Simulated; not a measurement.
**Debugging a calculation of NbP₂**

The input below was meant for crystalline NbP₂, with PBE, plane waves and PAW.

```yaml
crystal:
  lattice:
    - [4.4440017392, -1.6518649596, 0.0]
    - [4.4440017392, 1.6518649596, 0.0]
    - [-3.6822424675, 0.0, 6.6228937678]
  atoms:
    - { symbol: Nb, position: [0.84014981, 0.84014981, 0.79883344] }
    - { symbol: Nb, position: [0.15985019, 0.15985019, 0.20116656] }
    - { symbol: P, position: [0.59729157, 0.59729157, 0.90151873] }
    - { symbol: P, position: [0.40270843, 0.40270843, 0.09848127] }
    - { symbol: P, position: [0.13267672, 0.13267672, 0.52639047] }
    - { symbol: P, position: [0.86732328, 0.86732328, 0.47360953] }
basis:
  ecutwfc: 420
kpoints:
  mp_grid: { grid: [12, 12, 6] }
hamiltonian:
  xc: pbe
scf:
  occupations: { method: gaussian, width: 0.1 }
  max_iter: 2
output:
  forces: true
  stress: true
  eigenvalues: true
```

Command:

```bash
dft run input.yaml --threads 1 --pin off --max-ram 2560MiB --backend cpu --events-out ev --progress --plain --runs-dir out
```

Output, shortened (HF is the Harris–Foulkes energy, dr2 the density residual in eV):

```text
Pseudopotential: Nb, paw, valence charge 13, recommended cutoff 420 eV (normal)
Pseudopotential: P, paw, valence charge 5, recommended cutoff 420 eV (normal)
Crystal: 6 atoms, lattice volume = 97.236 Å³
Basis set: ecut = 420 eV, 1899 PW (Γ), exchange–correlation on 64×64×108 points (8 copies of the dense FFT grid, shifted against one another)
Bands: 29, of which v1, the nominal top of the filled ones, is band 23 counted from 1 (22 counted from 0)
Symmetry: 4 space group operations
Space group: C2/m (ITA 12), of the structure as read, at distance tolerance 4.6e-5 Å
k-points: 242 of 864
Initial density: superposition of atomic densities, corrected by the library's trained network
SCF iter   1: HF=-12131.629584 eV  Δρ=5.58e-3  dr2=2.30e-2
SCF iter   2: HF=-12131.633129 eV  Δρ=3.23e-3  dr2=9.09e-3
Error: did not converge after 2 iterations: dr2 = 9.09e-3 (threshold 1.00e-7), under the density mixer `msr1`, which `scf.mixing.algorithm: auto` chose by the deck's other keys (type `scf.mixing.algorithm: msr1` to keep it); raise `scf.max_iter`, which need not help a stalled SCF …
```

Task: What is wrong, and how is it cured?

Result: The fault is too few SCF iterations allowed. The limit came before the density residual met its threshold. The cure is a higher or no limit.

Mended input, as a difference:

```diff
 scf:
-  max_iter: 2
```

With the mended input the run converges and gives a pressure of -0.72 GPa, a largest force of 0.225 eV/Å, no gap.

The mended run took 14 s on 1 thread of AMD EPYC 9R45 (Zen 5), on a shared host, peak memory 0.74 GiB.